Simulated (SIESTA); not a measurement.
## InP under changes of volume

One of the cells (25.728 Å³/atom); the others are scaled copies at fixed shape and fractional positions:

```
In P
1.0
     4.16811    0.00000    0.00000
    -2.08406    3.60969    0.00000
     0.00000    0.00000    6.83999
In P
2 2
Direct
  0.33333 0.66667 0.00020
  0.66667 0.33333 0.50020
  0.33333 0.66667 0.37480
  0.66667 0.33333 0.87480
```

Measurements of this composition are mostly on another form, of space group No. 216.

| Quantity | Value |
| --- | --- |
| Program | SIESTA 5.4.2 |
| Functional | PBEsol |
| Potentials or basis | PseudoDojo 0.4 standard (PBEsol files) |
| Basis | DZP (energy shift 0.003 Ry; two zetas on semicore shells) |
| Grid cutoff | 500 Ry |
| Energy shift | 0.003 Ry |
| k mesh | 7 × 7 × 4 |
| Occupations | fermi-dirac, width 0.05 eV |
| Spin | no spin polarisation |

```tsv
volume (Å³/atom)	energy over the lowest point (meV/atom)	pressure (GPa)	gap on the mesh (eV)	largest force (eV/Å)
24.184	16.20	4.2	1.03	0.019
24.699	5.72	2.4	0.90	0.013
25.213	?	?	?	?
25.728	0.00	-0.5	0.65	0.005
26.242	3.65	-1.7	0.54	0.001
26.757	11.01	-2.8	0.42	0.004
27.272	21.72	-3.8	0.31	0.008
```

**Question.** What does the run at 25.213 Å³/atom give?

**Answer.** Energy over the lowest point 0.58 meV/atom; pressure 0.9 GPa; gap on the mesh 0.78 eV; largest force 0.009 eV/Å.

Worked out: A Birch-Murnaghan fit of order 3 (a polynomial in V^(-2/3)) to the other rows has its minimum at 25.53 Å³/atom with B0 = V·E''(V) = 67 GPa and B' = 4.7 at fixed shape and positions, which overstates the stiffness. It gives 0.52 meV/atom at 25.213 Å³/atom, against the run's 0.58, and -dE/dV = 0.9 GPa, against 0.9. A straight line through the other rows of the gap, of slope -5.99 eV per unit of ln V (its deformation potential), gives 0.78 eV, against the run's 0.78.

Energies are extrapolated to zero smearing.

Caveats: spin-orbit coupling is left out, which moves the levels of the heavy elements; the basis of atomic orbitals isn't converged, which shifts pressures, moduli and gaps; an odd mesh through Γ misses points on the zone boundary, where band edges often lie (some runs).

Run times: 7 timed runs behind this (PBEsol single point; inputs of 4 atoms) took 52 to 72 s of wall time each (median 57 s), on one thread of Arm Neoverse V1 or Intel Xeon 6975P-C (Granite Rapids). Launch command of the longest: `siesta InP.fdf > InP.out 2>&1`. The hosts were shared with other jobs, which can slow a run.
